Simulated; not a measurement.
Wanted: the native input for a run.

```
Task                : relaxation of cell and atoms
Functional          : RPBE
Dispersion          : D3(BJ)
Potentials or basis : all-electron LAPW, scalar-relativistic
Basis error allowed : 0.001 eV/atom
k mesh              : 10 × 10 × 10
Occupations         : fermi-dirac, width 0.05 eV
Spin                : no spin polarisation
```

NbC (Niobocarbide):

```xyz
2
Lattice="0.0000 2.2346 2.2346 2.2346 0.0000 2.2346 2.2346 2.2346 0.0000" Properties=species:S:1:pos:R:3 pbc="T T T"
Nb    0.0000    0.0000    0.0000
C     2.2346    2.2346    2.2346
```

The input as run:

input.yaml

```yaml
crystal:
  lattice:
    - [0.0, 2.23455, 2.23455]
    - [2.23455, 0.0, 2.23455]
    - [2.23455, 2.23455, 0.0]
  atoms:
    - { symbol: Nb, position: [0.0, 0.0, 0.0] }
    - { symbol: C, position: [0.5, 0.5, 0.5] }
kpoints:
  mp_grid: { grid: [10, 10, 10] }
scf:
  occupations: { method: fermi_dirac, width: 0.05 }
hamiltonian:
  xc: rpbe
  dispersion: d3bj
  pseudopotentials: { kind: all_electron, lapw: { basis_error: 0.001 } }
output:
  forces: true
  stress: true
relax:
  f_tol: 0.005
  max_steps: 60
  cell: {}
```

Potentials or basis: all-electron LAPW, scalar-relativistic.

The run is started by

```sh
$ dft run input.yaml --threads 1 --pin off --max-ram 3072MiB --backend cpu --events-out ev --progress --plain --runs-dir out
```

It gave:

```yaml
Relaxed_volume: 9.97 Å³/atom
Relaxed_cell: a = 3.043 Å, b = 3.043 Å, c = 3.043 Å, α = 60.00°, β = 60.00°, γ = 60.00°
Space_group_after_relaxing_to_0.05_Å: Fm-3m (No. 225)
Energy_gained_by_relaxing: 150.9 meV/atom
Ionic_steps: 6
Pressure_after_relaxing: 0.0 GPa
```

Caveat: the volume moved by -11 % from the deposited cell, more than functionals usually miss.

It took 24 s on 1 thread of Arm Neoverse V2, with other jobs on the host, peak memory 0.3 GiB.
